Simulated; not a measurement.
# PtSeS (P3m1) at 2 levels of theory

One geometry, relaxed with PBE; plane waves with PAW potentials, scalar-relativistic. No spin polarisation. Gaps are the least over mesh and band path; pressure is positive in compression.

```cif
data_structure
_symmetry_space_group_name_H-M 'P3m1'
_symmetry_Int_Tables_number 156
_cell_length_a 3.6644
_cell_length_b 3.6644
_cell_length_c 6.2917
_cell_angle_alpha 90.000
_cell_angle_beta 90.000
_cell_angle_gamma 120.000
_cell_volume 73.17
loop_
_atom_site_label
_atom_site_type_symbol
_atom_site_symmetry_multiplicity
_atom_site_Wyckoff_symbol
_atom_site_fract_x
_atom_site_fract_y
_atom_site_fract_z
_atom_site_occupancy
Pt1 Pt 1 b 0.33333 0.66667 0.00691 1
Se1 Se 1 a 0.00000 0.00000 0.79491 1
S1 S 1 c 0.66667 0.33333 0.19817 1
```

```csv
level,cutoff (eV),k mesh,gap (eV),pressure (GPa)
PBE,420,12×12×4,1.09,0.0
```

Task: What comes out on the same cell with r2SCAN?

Result:
```csv
level,cutoff (eV),k mesh,gap (eV),pressure (GPa)
r2SCAN,500,12×12×4,1.28,-2.1
```

Spin-orbit coupling matters for the bands of heavy elements and is left out. The cell holds layers, chains or molecules and no dispersion correction was added, so their binding is poorly described.

It was relaxed from a Materials Project cell.

Wall times with 3 atoms in the input, where recorded: PBE cell relaxation, 18 s; PBE single point, 44 s; r2SCAN single point, 54 s. They ran on one thread of Intel Xeon 6975P-C (Granite Rapids). The times give a sense of scale, and aren't a controlled comparison. The hosts were shared, so the times are rough. The program was a development build.
